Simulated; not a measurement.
# Zn3Ge: the effect of target pressure

The system is Zn3Ge.

```
CELL_PARAMETERS angstrom
-1.97323 1.97323 3.98572
1.97323 -1.97323 3.98572
1.97323 1.97323 -3.98572
ATOMIC_POSITIONS crystal
Ge 0.00000 0.00000 0.00000
Zn 0.50000 0.50000 0.00000
Zn 0.25000 0.75000 0.50000
Zn 0.75000 0.25000 0.50000
```

The cell comes from a database or a generator and needn't be the stable form of this composition.

Alike in all runs:

| Item | Value |
| --- | --- |
| Program | unnamed code |
| Task | relaxation of cell and atoms |
| Functional | PBE |
| Potentials or basis | built-in PAW |
| Cutoff | 420 eV (not typed: the program's choice for these potentials) |
| k mesh | 10 × 10 × 10 |
| Occupations | fermi-dirac, width 0.05 eV |
| Spin | no spin polarisation |

Each run relaxes the cell or the atoms first.

Task: One run gave: relaxed volume 12.79 Å³/atom. Which target pressure did it use?
A. 2 GPa
B. 0 GPa
C. 10 GPa
D. 30 GPa
E. 20 GPa

Result: D.

| target pressure | relaxed volume (Å³/atom) |
| --- | --- |
| 0 GPa | 16.38 |
| 2 GPa | 15.92 |
| 5 GPa | 15.34 |
| 10 GPa | 14.61 |
| 20 GPa | 13.54 |
| 30 GPa | 12.79 |

Caveats: the plane-wave basis is chosen anew once the cell has moved, so the energies of steps on either side of that aren't comparable; the volume moved by over 15 % (some runs).

Timing: 6 timed runs behind this (PBE cell relaxation; inputs of 4 atoms) needed 8 to 17 s of wall time each (median 10 s), on 2 threads of AMD EPYC 9R45 (Zen 5). Launch command: `dft run input.yaml --threads 2 --pin off --max-ram 5632MiB --backend cpu --events-out ev --progress --plain --runs-dir out`. The hosts were shared with other jobs. The program was a development build.
